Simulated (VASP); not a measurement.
Crystal: CsCaH3.

```
Cs Ca H
1.0
     4.62119    0.00000    0.00000
     0.00000    4.62119    0.00000
     0.00000    0.00000    4.62119
Cs Ca H
1 1 3
Direct
  0.00000 0.00000 0.00000
  0.50000 0.50000 0.50000
  0.50000 0.00000 0.50000
  0.00000 0.50000 0.50000
  0.50000 0.50000 0.00000
```

The cell comes from a database or a generator and needn't be the stable form of this composition.

* Program: VASP 6.6.1
* Task: relaxation of cell and atoms
* Functional: PBEsol
* Potentials or basis: VASP PAW PBE potentials, release 64 (Cs_sv, Ca_sv, H)
* Cutoff: 600 eV
* k mesh: 6 × 6 × 6
* Occupations: gaussian, width 0.02 eV
* Spin: no spin polarisation

At the start: pressure -1.1 GPa; volume 19.74 Å³/atom.

Problem. How do energy, volume and symmetry change on relaxing?

Solution. Over 4 steps the energy falls by 3.5 meV/atom and the volume is 18.79 Å³/atom (-4.8 %); space group Pm-3m (No. 221, to 0.05 Å).

The path:
```
step  energy change (eV)  largest force (eV/Å)  pressure (GPa)  volume (Å³)
   1              0.0000                0.0000           -1.13        98.69
   2             -0.0113                0.0000           -0.69        96.71
   3             -0.0173                0.0000           -0.06        94.18
   4             -0.0173                0.0000            0.00        93.97
```

Final structure:
```
CELL_PARAMETERS angstrom
4.54631 0.00000 0.00000
0.00000 4.54631 0.00000
0.00000 0.00000 4.54631
ATOMIC_POSITIONS crystal
Cs 0.00000 0.00000 0.00000
Ca 0.50000 0.50000 0.50000
H 0.50000 0.00000 0.50000
H 0.00000 0.50000 0.50000
H 0.50000 0.50000 0.00000
```

Caveat: the PAW data sets were made with another functional, which shifts forces and pressure a little.

Cost: the PBEsol cell relaxation behind this (5 atoms in its input) took 71 s on one MPI rank of Intel Xeon 6975P-C (Granite Rapids). The command was `mpirun -np 1 vasp_std > vasp.out`. The host was shared with other jobs.
